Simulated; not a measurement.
Input and command of a calculation (plane waves; scalar-relativistic PAW potentials unless the input names others):

```yaml
crystal:
  lattice:
    - [3.4963916325, 0.0, 0.0]
    - [-1.7481958163, 3.0279639753, 0.0]
    - [0.0, 0.0, 30.9964102937]
  atoms:
    - { symbol: Te, position: [0.006838101, -0.0186820395, 0.0584956079] }
    - { symbol: Te, position: [0.3333333333, 0.6666666667, 0.7149602278] }
    - { symbol: Te, position: [0.3333333333, 0.6666666667, 0.1681341234] }
    - { symbol: Te, position: [0.3333333333, 0.6666666667, 0.8318658766] }
    - { symbol: Te, position: [0.3333333333, 0.6666666667, 0.2850397722] }
    - { symbol: Te, position: [0.0, 0.0, 0.9415043921] }
    - { symbol: W, position: [0.0, 0.0, 0.7733401463] }
    - { symbol: W, position: [0.0, 0.0, 0.2266598537] }
    - { symbol: W, position: [0.3333333333, 0.6666666667, 0.0] }
basis:
  ecutwfc: 420
kpoints:
  mp_grid: { grid: [12, 12, 1] }
hamiltonian:
  xc: lda+u
scf:
  occupations: { method: gaussian, width: 0.05 }
  max_iter: 100
output:
  forces: true
  eigenvalues: true
  stress: true
```

```bash
dft run input.yaml --threads 2 --pin off --max-ram 5120MiB --backend cpu --events-out ev --progress --plain --runs-dir out
```

**Question.** Will this input run?

**Answer.** The program refuses it, because of an unknown functional (hamiltonian.xc: "pbesol" → "lda+u"). With the sound run's settings it is accepted.

Abridged log:
```
Error: YAML parse error: error: line 21 column 7: hamiltonian.xc: unknown variant `lda+u`, expected one of `lda`, `lda-pw`, `pw92`, `pbe`, `pbesol`, `rpbe`, `revpbe`, `blyp`, `pbe0`, `revpbe0`, `b3lyp`, `b3lyp5`, `hse06`, `wpbeh`, `hiss`, `lc_wpbe`, `cam_b3lyp`, `hf`, `r2scan`, `r2scanh`, `r2scan0`, `r2scan50`
  --> <input>:21:7
   |
19 |   mp_grid: { grid: [12, 12, 1] }
20 | hamiltonian:
21 |   xc: lda+u
   |       ^ hamiltonian.xc: unknown variant `lda+u`, expected one of `lda`, `lda-pw`, `pw92`, `pbe`, `pbesol`, `rpbe`, `revpbe`, `blyp`, `pbe0`, `revpbe0`, `b3lyp`, `b3lyp5`, `hse06`, `wpbeh`, `hiss`, `lc_wpbe`, `cam_b3lyp`, `hf`, `r2scan`, `r2scanh`, `r2scan0`, `r2scan50`
22 | scf:
23 |   occupations: { method: gaussian, width: 0.05 }
   |
```